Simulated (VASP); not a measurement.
# WO3 (P4/nmm) in VASP: a series of runs, part 2 of 2

VASP 6.6.1. The steps go on from the part before.

## 4. Dielectric tensor, PBEsol

File INCAR:

```
SYSTEM = WO3
  PREC = Accurate
  ENCUT = 280
  EDIFF = 1E-8
  ISMEAR = 0
  SIGMA = 0.01
  LREAL = .False.
  LASPH = .True.
  NELM = 100
  ALGO = Normal
  ISIF = 2
  LWAVE = .False.
  LCHARG = .False.
  GGA = PS
  LEPSILON = .True.
```

File KPOINTS:

```
regular mesh
0
Gamma
  2 2 3
  0 0 0
```

File POSCAR:

```
WO3
1.0
    5.3031000000      0.0000000000      0.0000000000
    0.0000000000      5.3031000000      0.0000000000
    0.0000000000      0.0000000000      3.9348000000
W O
2 6
Direct
    0.0000000000      0.5000000000      0.0664000000
    0.5000000000      0.0000000000      0.9336000000
    0.0000000000      0.5000000000      0.5060000000
    0.5000000000      0.0000000000      0.4940000000
    0.2500000000      0.2500000000      0.0000000000
    0.7500000000      0.2500000000      0.0000000000
    0.7500000000      0.7500000000      0.0000000000
    0.2500000000      0.7500000000      0.0000000000
```

Potentials or basis: VASP PAW PBE potentials, release 64 (W_sv, O).

On the command line:

```bash
cat potpaw_PBE.64/W_sv/POTCAR potpaw_PBE.64/O/POTCAR > POTCAR
mpirun -np 1 vasp_std > vasp.out
```

OUTCAR:

```text
SYSTEM = WO3
   PREC = Accurate
   ENCUT = 280
   EDIFF = 1E-8
   ISMEAR = 0
   LREAL = .False.
   LASPH = .True.
   NELM = 100
   ISIF = 2
   GGA = PS
   LEPSILON = .True.

 Found      6 irreducible k-points:

 Following reciprocal coordinates:
            Coordinates               Weight
  0.000000  0.000000  0.000000      1.000000
  0.500000  0.000000  0.000000      2.000000
  0.500000  0.500000  0.000000      1.000000
  0.000000  0.000000  0.333333      2.000000
  0.500000  0.000000  0.333333      4.000000
  0.500000  0.500000  0.333333      2.000000
   k-points           NKPTS =      6   k-points in BZ     NKDIM =      6   number of bands    NBANDS=     38
   number of dos      NEDOS =    301   number of ions     NIONS =      8
   total plane-waves  NPLWV =  21600
   dimension x,y,z NGX =    30 NGY =   30 NGZ =   24
   dimension x,y,z NGXF=    60 NGYF=   60 NGZF=   48
   ions per type =               2   6
   NGX,Y,Z   is equivalent  to a cutoff of   9.40,  9.40, 10.14 a.u.
   NGXF,Y,Z  is equivalent  to a cutoff of  18.81, 18.81, 20.28 a.u.
 SYSTEM =  WO3
   PREC   = accura    normal or accurate (medium, high low for compatibility)
   ISTART =      0    job   : 0-new  1-cont  2-samecut
   ICHARG =      2    charge: 1-file 2-atom 10-const
   ISPIN  =      1    spin polarized calculation?
   LNONCOLLINEAR =      F non collinear calculations
   LSORBIT =      F    spin-orbit coupling
   LASPH  =      T    aspherical Exc in radial PAW
   ENCUT  =  280.0 eV  20.58 Ry    4.54 a.u.   7.24  7.24  5.37*2*pi/ulx,y,z
   NELM   =    100;   NELMIN=  2; NELMDL= -5     # of ELM steps
   EDIFF  = 0.1E-07   stopping-criterion for ELM
[... 375 lines left out ...]

 MACROSCOPIC STATIC DIELECTRIC TENSOR (including local field effects in DFT)
 ------------------------------------------------------
          18.645279     0.000000     0.000000
           0.000000    18.645279     0.000000
           0.000000     0.000000     5.136252
 ------------------------------------------------------

 PIEZOELECTRIC TENSOR (including local field effects)  for field in x, y, z        (e  Angst)
          XX          YY          ZZ          XY          YZ          ZX
  --------------------------------------------------------------------------------
  x     0.00000     0.00000     0.00000     0.00000     0.00000     0.00000
  y     0.00000     0.00000     0.00000     0.00000     0.00000     0.00000
  z     0.00000     0.00000     0.00000     0.00000     0.00000     0.00000

 PIEZOELECTRIC TENSOR (including local field effects)  for field in x, y, z        (C/m^2)
          XX          YY          ZZ          XY          YZ          ZX
  --------------------------------------------------------------------------------
  x     0.00000     0.00000     0.00000     0.00000     0.00000     0.00000
  y     0.00000     0.00000     0.00000     0.00000     0.00000     0.00000
  z     0.00000     0.00000     0.00000     0.00000     0.00000     0.00000

 BORN EFFECTIVE CHARGES (including local field effects) (in |e|, cummulative output)
 ---------------------------------------------------------------------------------
 ion    1
    1    20.04427     0.00000    -0.00000
    2     0.00000    20.04427     0.00000
    3     0.00000     0.00000     7.21349
 ion    2
    1    20.04427     0.00000     0.00000
    2     0.00000    20.04427     0.00000
    3     0.00000     0.00000     7.21349
 ion    3
    1    -1.13818     0.00000     0.00000
    2     0.00000    -1.13818     0.00000
    3     0.00000     0.00000    -5.57658
 ion    4
    1    -1.13818     0.00000     0.00000
    2     0.00000    -1.13818     0.00000
    3     0.00000     0.00000    -5.57658
 ion    5
    1    -9.45305     5.15680     1.62018
    2     5.15680    -9.45305    -1.62018
    3     0.32996    -0.32996    -0.81846
 ion    6
    1    -9.45305    -5.15680    -1.62018
    2    -5.15680    -9.45305    -1.62018
    3    -0.32996    -0.32996    -0.81846
 ion    7
    1    -9.45305     5.15680    -1.62018
    2     5.15680    -9.45305     1.62018
    3    -0.32996     0.32996    -0.81846
 ion    8
    1    -9.45305    -5.15680     1.62018
    2    -5.15680    -9.45305     1.62018
    3     0.32996     0.32996    -0.81846
```

Wall time 84 s (1 thread of Intel Xeon 6975P-C (Granite Rapids), shared host); peak memory 0.19 GiB.

The run converged, but a check on its numbers failed (symmetry, net force, bounds or a known fault of this set-up), so they aren't taken as properties of the crystal.

Caveat: the k mesh is coarse (spacing up to 0.59 Å⁻¹), so the values aren't converged; the cutoff lies under the usual one of these potentials, so the numbers hold a large basis-set error; the cell was measured hot, at 1200 K.
